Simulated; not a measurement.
An 8-atom cell of Mg3ZnO4 (Pm-3m) from a materials database, relaxed with r2SCAN: space group Pm-3m (No. 221), cubic; conventional cell a = 4.223 Å, 9.41 Å³ an atom. Mg has 6 O at 2.11 Å; Zn has 6 O at 2.11 Å; O has 4 Mg at 2.11 Å and 2 Zn at 2.11 Å; O has 6 Mg at 2.11 Å. The primitive cell holds 8 atoms in 75.29 Å³. The values are computed, spin-unpolarised, and not measurements.

Computed values: HSE06 (4×4×4) gives a least gap of 4.21 eV and a least direct gap of 5.29 eV. In PBE's bands the lowest conduction level rises by 0.074 eV from Γ to the point 0.0744 1/Å along Γ–X; the direct gap at Γ is 3.51 eV. r2SCAN's ε∞ is 3.43.

(1) What is the density?

(2) At what wavelength does absorption set in by HSE06, excitons left aside?

(3) Estimate the electron mass at Γ from the rise of PBE's conduction level.

(4) What refractive index and reflectivity at normal incidence follow, below the gap and above the phonons?

Answers

(1) The cell holds 3 Mg, 1 Zn, 4 O: M = 3×24.305 + 1×65.380 + 4×15.999 = 202.29 u in V = 75.29 Å³. ρ = 1.66054 × M/V = 1.66054 × 202.29/75.29 = 4.462 g/cm³, for the static r2SCAN lattice.

(2) λ = 1239.84 eV nm/E: 294 nm for the least gap, where it needs phonons and is weak, and 234 nm for direct transitions. That lies in the ultraviolet, so by this gap the crystal is transparent to visible light.

(3) A parabola gives m*/mₑ = (ħ²/2mₑ) k²/ΔE = 3.810 × 0.0744²/0.074 = 0.285. The band flattens away from Γ; with E(1 + E/E_g) = ħ²k²/2m* the mass at the edge is 0.285/(1 + 0.074/3.51) = 0.279 (1/E_g is only a rough value for the bending). It is PBE's mass, and a gap that is too small makes it too light.

(4) n = √3.43 = 1.852; R = ((n − 1)/(n + 1))² = (0.852/2.852)² = 8.9 % a face.

The meshes of the hybrids are coarse, so their gaps aren't converged to the digits shown.

Timing: 5 timed runs behind this (inputs of 8 atoms) took 2.2 to 43 s of wall time each (median 9.4 s), on 4 threads of Arm Neoverse V1. Among them: PBE band structure, 2.2 s; PBE relaxation, 3.8 s; r2SCAN relaxation, 9.4 s; HSE06 single point, 34 s. Launch command: `dft run input.yaml --threads 4 --pin off --max-ram 5529MiB --backend cpu --events-out ev --progress --plain --runs-dir out`. This isn't a like-for-like benchmark. The hosts were shared, and the program was a development build.
